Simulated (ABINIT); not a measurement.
# HgSe (F-43m) in ABINIT: a series of runs, part 2 of 2

ABINIT 10.8.3 (patched build).

### Step 3. Single point, PBE0

The input, run.abi:

```
# Pseudopotentials
pp_dirpath "./"
pseudos "Hg_ONCV_PBE-1.2.upf, Se_ONCV_PBE-1.2.upf"

# Structure
acell 4.2977950161 4.2977950161 4.2977950161 Angstrom
rprim
     0.0000000000     0.7071067812     0.7071067812
     0.7071067812     0.0000000000     0.7071067812
     0.7071067812     0.7071067812     0.0000000000
ntypat 2
znucl 80 34
natom 2
typat 1 2
xred
     0.0000000000     0.0000000000     0.0000000000
     0.7500000000     0.7500000000     0.7500000000

# Plane-wave basis
ecut 26.0

# k points
kptopt 1
ngkpt 3 3 3
nshiftk 1
shiftk 0.0 0.0 0.0

# Exchange and correlation
ixc 41
hyb_mixing 0.15

# Bands and occupations
nband 17
occopt 3
tsmear 0.05 eV

# SCF cycle
nstep 60
toldfe 1.0e-7

# Output
iomode 3
prtwf 0
prtden 0
prteig 0
prtebands 0
enunit 1
```

Potentials or basis: SG15 NC PBE v1.2.

The run is started by

```sh
mpirun --bind-to none -np 4 abinit run.abi > log 2>&1
```

run.abo:

```text
.Version 10.8.3 of ABINIT
 Symmetries : space group F-4 3 m (#216); Bravais cF (face-center cubic)
================================================================================
 Values of the parameters that define the memory need of the present run
     intxc =       0    ionmov =       0      iscf =       7    lmnmax =       8
     lnmax =       8     mgfft =      40  mpssoang =       4    mqgrid =    3001
     natom =       2  nloc_mem =       1    nspden =       1   nspinor =       1
    nsppol =       1      nsym =      24    n1xccc =       0    ntypat =       2
    occopt =       3   xclevel =       2
       mpw =        2424          nfft =       64000          nkpt =           4
================================================================================
================================================================================

--------------------------------------------------------------------------------
------------- Echo of variables that govern the present computation ------------
--------------------------------------------------------------------------------
 -outvars: echo values of preprocessed input variables --------
            acell      8.1216555257E+00  8.1216555257E+00  8.1216555257E+00 Bohr
              amu      2.00590000E+02  7.89600000E+01
             ecut      2.60000000E+01 Hartree
           enunit           1
   hyb_mixing          1.5000000000E-01
              ixc          41
         kptrlatt        3    0    0      0    3    0      0    0    3
          kptrlen      2.43649666E+01
            natom           2
            nband          17
          nbandhf          17
            ngfft          40      40      40
             nkpt           4
           nkpthf          27
            nstep          60
             nsym          24
           ntypat           2
           occopt           3
           prtden           0
        prtebands           0
           prteig           0
            prtwf           0
            rprim      0.0000000000E+00  7.0710678120E-01  7.0710678120E-01
                       7.0710678120E-01  0.0000000000E+00  7.0710678120E-01
                       7.0710678120E-01  7.0710678120E-01  0.0000000000E+00
          spgroup         216
           toldfe      1.00000000E-07 Hartree
           tsmear      1.83746611E-03 Hartree
            typat      1  2
          usefock           1
           xangst      0.0000000000E+00  0.0000000000E+00  0.0000000000E+00
                       4.5585000001E+00  4.5585000001E+00  4.5585000001E+00
            xcart      0.0000000000E+00  0.0000000000E+00  0.0000000000E+00
                       8.6143165452E+00  8.6143165452E+00  8.6143165452E+00
             xred      0.0000000000E+00  0.0000000000E+00  0.0000000000E+00
                       7.5000000000E-01  7.5000000000E-01  7.5000000000E-01
            znucl       80.00000   34.00000

================================================================================

 chkinp: Checking input parameters for consistency.

================================================================================
== DATASET  1 ==================================================================

--- !DatasetInfo
iteration_state: {dtset: 1, }
dimensions: {natom: 2, nkpt: 4, mband: 17, nsppol: 1, nspinor: 1, nspden: 1, mpw: 2424, }
cutoff_energies: {ecut:  26.0, pawecutdg:  -1.0, }
electrons: {nelect:   2.60000000E+01, charge:   0.00000000E+00, occopt:   3.00000000E+00, tsmear:   1.83746611E-03, }
meta: {optdriver: 0, ionmov: 0, optcell: 0, iscf: 7, paral_kgb: 0, }
...

 Exchange-correlation functional for the present dataset will be:
  PBE0 with alpha=0.25

 Real(R)+Recip(G) space primitive vectors, cartesian coordinates (Bohr,Bohr^-1):
 R(1)=  0.0000000  5.7428777  5.7428777  G(1)= -0.0870644  0.0870644  0.0870644
 R(2)=  5.7428777  0.0000000  5.7428777  G(2)=  0.0870644 -0.0870644  0.0870644
 R(3)=  5.7428777  5.7428777  0.0000000  G(3)=  0.0870644  0.0870644 -0.0870644
[... 99 lines left out ...]
convergence: {deltae: -9.019E-08, res2:  2.677E-08, residm:  3.182E-07, diffor: null, }
etotal    :  -1.64594086E+02
entropy   :   0.00000000E+00
fermie    :   1.84448580E-01
cartesian_stress_tensor: # hartree/bohr^3
- [ -1.56810854E-04,   0.00000000E+00,   0.00000000E+00, ]
- [  0.00000000E+00,  -1.56810854E-04,   0.00000000E+00, ]
- [  0.00000000E+00,   0.00000000E+00,  -1.56810854E-04, ]
pressure_GPa:   4.6135E+00
xred      :
- [  0.0000E+00,   0.0000E+00,   0.0000E+00, Hg]
- [  7.5000E-01,   7.5000E-01,   7.5000E-01, Se]
cartesian_forces: # hartree/bohr
- [  7.32604520E-31,   7.32604520E-31,  -2.19781356E-30, ]
- [ -7.32604520E-31,  -7.32604520E-31,   2.19781356E-30, ]
force_length_stats: {min:   2.42977431E-30, max:   2.42977431E-30, mean:   2.42977431E-30, }
...

 Integrated electronic density in atomic spheres:
 ------------------------------------------------
 Atom  Sphere_radius  Integrated_density
    1        2.00000         16.55428172
    2        2.00000          3.27722413
================================================================================

 ----iterations are completed or convergence reached----

 Mean square residual over all n,k,spin=   48.801E-10; max=  31.817E-08
 reduced coordinates (array xred) for    2 atoms
       0.000000000000      0.000000000000      0.000000000000
       0.750000000000      0.750000000000      0.750000000000
 rms dE/dt=  1.1900E-29; max dE/dt=  1.6829E-29; dE/dt below (all hartree)
    1       0.000000000000      0.000000000000     -0.000000000000
    2       0.000000000000      0.000000000000      0.000000000000

 cartesian coordinates (angstrom) at end:
    1      0.00000000000000     0.00000000000000     0.00000000000000
    2      4.55850000013781     4.55850000013781     4.55850000013781

 cartesian forces (hartree/bohr) at end:
    1      0.00000000000000     0.00000000000000    -0.00000000000000
    2     -0.00000000000000    -0.00000000000000     0.00000000000000
 frms,max,avg= 1.4028309E-30 2.1978136E-30   0.000E+00  0.000E+00  0.000E+00 h/b

 cartesian forces (eV/Angstrom) at end:
    1      0.00000000000000     0.00000000000000    -0.00000000000000
    2     -0.00000000000000    -0.00000000000000     0.00000000000000
 frms,max,avg= 7.2136463E-29 1.1301612E-28   0.000E+00  0.000E+00  0.000E+00 e/A
 length scales=  8.121655525720  8.121655525720  8.121655525720 bohr
              =  4.297795016100  4.297795016100  4.297795016100 angstroms
 Fermi (or HOMO) energy (eV) =   5.01910   Average Vxc (eV)=  -7.93342
 Eigenvalues (   eV  ) for nkpt=   4  k points:
 kpt#   1, nband= 17, wtk=  0.03704, kpt=  0.0000  0.0000  0.0000 (reduced coord)
-112.94272  -60.30324  -60.30214  -60.30136   -9.38912   -3.03265   -3.03234   -3.02704
  -2.27833   -2.27830    4.23106    4.77814    4.77911    5.22451   11.23017   11.23089
  11.23135
 prteigrs : prtvol=0 or 1, do not print more k-points.

--- !EnergyTerms
iteration_state     : {dtset: 1, }
comment             : Components of total free energy in Hartree
kinetic             :  5.05856003304443E+01
hartree             :  5.53273578829431E+01
xc                  : -1.36444386077475E+01
Ewald energy        : -9.53992324413702E+01
psp_core            :  2.49978280310827E+00
local_psp           : -1.66076432520234E+02
non_local_psp+x     :  2.11330038983229E+00
internal            : -1.64594062163024E+02
'-kT*entropy'       : -2.40597614835014E-05
total_energy        : -1.64594086222785E+02
...

--- !EnergyTermsDC
iteration_state     : {dtset: 1, }
comment             : '"Double-counting" decomposition of free energy'
band_energy         : -2.27053114365584E+01
Ewald energy        : -9.53992324413702E+01
psp_core            :  2.49978280310827E+00
xc_dc               : -4.89893045860562E+01
internal            : -1.64594065660876E+02
'-kT*entropy'       : -2.40597614835014E-05
total_energy_dc     : -1.64594089720638E+02
...

 Cartesian components of stress tensor (hartree/bohr^3)
  sigma(1 1)= -1.56810854E-04  sigma(3 2)=  0.00000000E+00
  sigma(2 2)= -1.56810854E-04  sigma(3 1)=  0.00000000E+00
  sigma(3 3)= -1.56810854E-04  sigma(2 1)=  0.00000000E+00

-Cartesian components of stress tensor (GPa)         [Pressure=  4.6135E+00 GPa]
- sigma(1 1)= -4.61353461E+00  sigma(3 2)=  0.00000000E+00
- sigma(2 2)= -4.61353461E+00  sigma(3 1)=  0.00000000E+00
- sigma(3 3)= -4.61353461E+00  sigma(2 1)=  0.00000000E+00

== END DATASET(S) ==============================================================
================================================================================

 -outvars: echo values of variables after computation  --------
            acell      8.1216555257E+00  8.1216555257E+00  8.1216555257E+00 Bohr
           etotal     -1.6459408622E+02
            fcart      7.3260452047E-31  7.3260452047E-31 -2.1978135614E-30
                      -7.3260452047E-31 -7.3260452047E-31  2.1978135614E-30
            rprim      0.0000000000E+00  7.0710678120E-01  7.0710678120E-01
                       7.0710678120E-01  0.0000000000E+00  7.0710678120E-01
                       7.0710678120E-01  7.0710678120E-01  0.0000000000E+00
           strten     -1.5681085428E-04 -1.5681085428E-04 -1.5681085428E-04
                       0.0000000000E+00  0.0000000000E+00  0.0000000000E+00
           xangst      0.0000000000E+00  0.0000000000E+00  0.0000000000E+00
                       4.5585000001E+00  4.5585000001E+00  4.5585000001E+00
             xred      0.0000000000E+00  0.0000000000E+00  0.0000000000E+00
                       7.5000000000E-01  7.5000000000E-01  7.5000000000E-01
 Calculation completed.
```

What came out:

```yaml
Free_energy: -4478.8333 eV
Pressure: 4.6 GPa
Band_gap_on_the_k_mesh: 0.45 eV, direct
Valence_electrons_inside_the_program's_atomic_spheres: Hg 16.55; Se 3.28
```

Caveat: the k mesh is coarse (spacing up to 0.60 Å⁻¹), so the values aren't converged, least of all with exact exchange; exact exchange is summed on a coarse mesh, which widens gaps by tenths of an eV; the potentials were made for another functional, which shifts forces and pressure; spin-orbit coupling is left out, which moves the levels of the heavy elements.

### Step 4. Single point, PBE0

run.abi: that of step 3 with these lines changed.

```diff
@@ -29,3 +29,3 @@
 ixc 41
-hyb_mixing 0.15
+hyb_mixing 0.5
```

The run is started by

```sh
mpirun --bind-to none -np 4 abinit run.abi > log 2>&1
```

It converged, with:

* Free energy: -4478.6062 eV
* Pressure: 1.5 GPa
* Band gap on the k mesh: 2.12 eV, direct
* Valence electrons inside the program's atomic spheres: Hg 16.57; Se 3.28

Levels at points of the mesh, in eV from the valence-band top:
| k point | band 9 | band 10 | band 11 | band 12 | band 13 | band 14 | band 15 | band 16 | band 17 |
| --- | --- | --- | --- | --- | --- | --- | --- | --- | --- |
| (0.00, 0.00, 0.00) | -8.39 | -8.39 | 0.00 | 0.00 | 0.00 | 2.12 | 8.83 | 8.83 | 8.83 |

Caveat: the k mesh is coarse (spacing up to 0.60 Å⁻¹), so the values aren't converged, least of all with exact exchange; exact exchange is summed on a coarse mesh, which widens gaps by tenths of an eV; the potentials were made for another functional, which shifts forces and pressure; spin-orbit coupling is left out, which moves the levels of the heavy elements.

### Step 5. Single point, PBE

The input, run.abi:

```
# Pseudopotentials
pp_dirpath "./"
pseudos "Hg.upf, Se.upf"

# Structure
acell 8.1216555201 8.1216555201 8.1216555201
rprim
     0.0000000000     0.7071067812     0.7071067812
     0.7071067812     0.0000000000     0.7071067812
     0.7071067812     0.7071067812     0.0000000000
ntypat 2
znucl 80 34
natom 2
typat 1 2
xred
     0.0000000000     0.0000000000     0.0000000000
     0.7500000000     0.7500000000     0.7500000000

# Plane-wave basis
ecut 40.0

# k points
kptopt 1
ngkpt 6 6 6
nshiftk 1
shiftk 0.0 0.0 0.0

# Exchange and correlation
ixc 11

# Bands and occupations
nband 22
occopt 3
tsmear 0.05 eV

# SCF cycle
nstep 100
tolvrs 1.0e-10

# Output
iomode 3
prtwf 0
prteig 0
prtebands 0
enunit 2
prtden 1
prtvha 1
prtvclmb 1
prtpot 1
prtelf 1
```

Potentials or basis: PseudoDojo NC SR PBE v0.4.1 standard.

The run is started by

```sh
mpirun --bind-to none -np 4 abinit run.abi > log 2>&1
```

run.abo:

```text
.Version 10.8.3 of ABINIT
 Symmetries : space group F-4 3 m (#216); Bravais cF (face-center cubic)
================================================================================
 Values of the parameters that define the memory need of the present run
     intxc =       0    ionmov =       0      iscf =       7    lmnmax =       7
     lnmax =       7     mgfft =      48  mpssoang =       4    mqgrid =    3001
     natom =       2  nloc_mem =       1    nspden =       1   nspinor =       1
    nsppol =       1      nsym =      24    n1xccc =    2501    ntypat =       2
    occopt =       3   xclevel =       2
       mpw =        4616          nfft =      110592          nkpt =          16
================================================================================
================================================================================

--------------------------------------------------------------------------------
------------- Echo of variables that govern the present computation ------------
--------------------------------------------------------------------------------
 -outvars: echo values of preprocessed input variables --------
            acell      8.1216555201E+00  8.1216555201E+00  8.1216555201E+00 Bohr
              amu      2.00590000E+02  7.89600000E+01
             ecut      4.00000000E+01 Hartree
           enunit           2
              ixc          11
         kptrlatt        6    0    0      0    6    0      0    0    6
          kptrlen      4.87299331E+01
            natom           2
            nband          22
            ngfft          48      48      48
[... 193 lines left out ...]
kinetic             :  1.26113248431514E+02
hartree             :  8.83688662437564E+01
xc                  : -5.18342592065640E+01
Ewald energy        : -1.53272833314495E+02
psp_core            :  5.70286702977754E+00
local_psp           : -2.55983169162858E+02
non_local_psp       : -4.69638620026175E+01
internal            : -2.87869141981487E+02
'-kT*entropy'       : -3.65608259039890E-05
total_energy        : -2.87869178542313E+02
total_energy_eV     : -7.83331940562815E+03
band_energy         : -3.73842158723266E+01
...

 Cartesian components of stress tensor (hartree/bohr^3)
  sigma(1 1)= -1.55616148E-04  sigma(3 2)=  0.00000000E+00
  sigma(2 2)= -1.55616148E-04  sigma(3 1)=  0.00000000E+00
  sigma(3 3)= -1.55616148E-04  sigma(2 1)=  0.00000000E+00

-Cartesian components of stress tensor (GPa)         [Pressure=  4.5784E+00 GPa]
- sigma(1 1)= -4.57838514E+00  sigma(3 2)=  0.00000000E+00
- sigma(2 2)= -4.57838514E+00  sigma(3 1)=  0.00000000E+00
- sigma(3 3)= -4.57838514E+00  sigma(2 1)=  0.00000000E+00

== END DATASET(S) ==============================================================
================================================================================

 -outvars: echo values of variables after computation  --------
            acell      8.1216555201E+00  8.1216555201E+00  8.1216555201E+00 Bohr
           etotal     -2.8786917854E+02
            fcart     -4.6886689342E-29 -4.6886689342E-29  1.4066006803E-28
                       4.6886689342E-29  4.6886689342E-29 -1.4066006803E-28
            rprim      0.0000000000E+00  7.0710678120E-01  7.0710678120E-01
                       7.0710678120E-01  0.0000000000E+00  7.0710678120E-01
                       7.0710678120E-01  7.0710678120E-01  0.0000000000E+00
           strten     -1.5561614776E-04 -1.5561614776E-04 -1.5561614776E-04
                       0.0000000000E+00  0.0000000000E+00  0.0000000000E+00
           xangst      0.0000000000E+00  0.0000000000E+00  0.0000000000E+00
                       4.5584999970E+00  4.5584999970E+00  4.5584999970E+00
             xred      0.0000000000E+00  0.0000000000E+00  0.0000000000E+00
                       7.5000000000E-01  7.5000000000E-01  7.5000000000E-01
 Calculation completed.
```

Hardware: 4 MPI ranks of Arm Neoverse V1, shared host.

What came out:

```
Free energy                                           : -7833.3194 eV
Pressure                                              : 4.6 GPa
Band gap on the k mesh                                : none (metal or under the smearing width)
Valence electrons inside the program's atomic spheres : Hg 16.54; Se 13.23
```

Levels at points of the mesh, in eV from the Fermi level:
```csv
k point,band 16,band 17,band 18,band 19,band 20,band 21
"(0.00, 0.00, 0.00)",-0.98,-0.04,-0.04,-0.04,5.46,5.46
"(0.50, 0.00, 0.00)",-5.56,-1.01,-1.01,1.08,6.23,6.23
"(0.50, 0.50, 0.00)",-5.13,-2.35,-2.35,2.75,2.96,8.42
```

Spin-orbit coupling is left out, which matters for the levels of Hg.

### Step 6. Overview

| level | potentials or basis | k mesh | cutoff (eV) | share of exact exchange | most SCF steps | mesh quality | gap on the mesh (eV) | pressure (GPa) |
| --- | --- | --- | --- | --- | --- | --- | --- | --- |
| PBE0 | SG15 NC PBE v1.2 | 3 × 3 × 3 | 707 | 0.05 | 60 | coarse | none | 5.5 |
| PBE0 | SG15 NC PBE v1.2 | 3 × 3 × 3 | 707 | 0.15 | 60 | coarse | 0.45 | 4.6 |
| PBE0 | SG15 NC PBE v1.2 | 3 × 3 × 3 | 707 | 0.5 | 60 | coarse | 2.12 | 1.5 |
| PBE | PseudoDojo NC SR PBE v0.4.1 standard | 6 × 6 × 6 | 1088 | - | - | not flagged | none | 4.6 |

Alike in all rows: task single point; no spin polarisation; cell as given; smearing fermi-dirac 0.05 eV.

Caveats: some runs use coarse meshes; exact exchange is summed on a coarse mesh, which widens gaps by tenths of an eV (some runs); the potentials were made for another functional, which shifts forces and pressure (some runs); spin-orbit coupling is left out, which moves the levels of the heavy elements (some runs).

Total energies depend on the potentials used, so only differences within one code and one set of settings carry meaning.
